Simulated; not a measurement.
Structure: a 5-atom cell of BaCu₂S₂ (I4/mmm) from a materials database, at its r2SCAN minimum. It is tetragonal, I4/mmm (No. 139); a = 3.888 Å, c = 12.641 Å in the conventional setting, 19.11 Å³ an atom. Ba has 8 S at 3.27 Å; Cu has 4 S at 2.39 Å; S has 4 Cu at 2.39 Å and 4 Ba at 3.27 Å.

The questions ask for values computed with a PAW code on this geometry. Calculated for a static, non-magnetic cell.

Question: What gap does PBE give, and where are the band edges?

Answer: With PBE the gap is 0.52 eV and direct, at Γ.

Question: Estimate the gap with PBE+SOC on 10×10×10.

Answer: The PBE+SOC gap is direct at Γ: 0.52 eV. The gap differs by 0.00 eV from PBE's.

Question: How does the gap change from PBE to DDH-PBE0 (6×6×6)?

Answer: The DDH-PBE0 gap is direct at Γ: 1.14 eV. The share of exact exchange is 0.101. The gap differs by +0.62 eV from PBE's.

Question: How does the gap change from PBE to LC-ωPBE (6×6×6)?

Answer: The LC-ωPBE gap is direct at Γ: 6.02 eV. The gap differs by +5.49 eV from PBE's.

Question: Order these levels by the gap that they give, smallest first.
A. LC-ωPBE
B. r2SCAN
C. DDH-PBE0
D. PBE0
E. HSE06
F. PBE
G. LDA

Answer: G (0.43 eV), F (0.52 eV), B (0.74 eV), C (1.14 eV), E (1.44 eV), D (2.11 eV), A (6.02 eV).

Question: How strongly does the crystal screen a field with clamped ions (PBE)?

Answer: The electronic dielectric tensor ε∞ is 10.33 along x and y, 9.19 along z. Born charges, averaged over directions: Ba +3.63, Cu +0.82, S -2.63 e.

Only the levels marked +SOC include spin-orbit coupling.

Time and hardware: 11 timed runs behind this (inputs of 5 atoms) took 8.3 s to 5.8 min of wall time each (median 75 s), on 4 threads of Arm Neoverse V1. Among them: LDA single point, 8.3 s; PBE band structure, 9.6 s; PBE relaxation, 20 s; r2SCAN relaxation, 41 s; PBE0 single point, 4.8 min; HSE06 single point, 4.9 min. Each time covers all that its run computed. The hosts were shared, so the times are rough. The program was a development build.
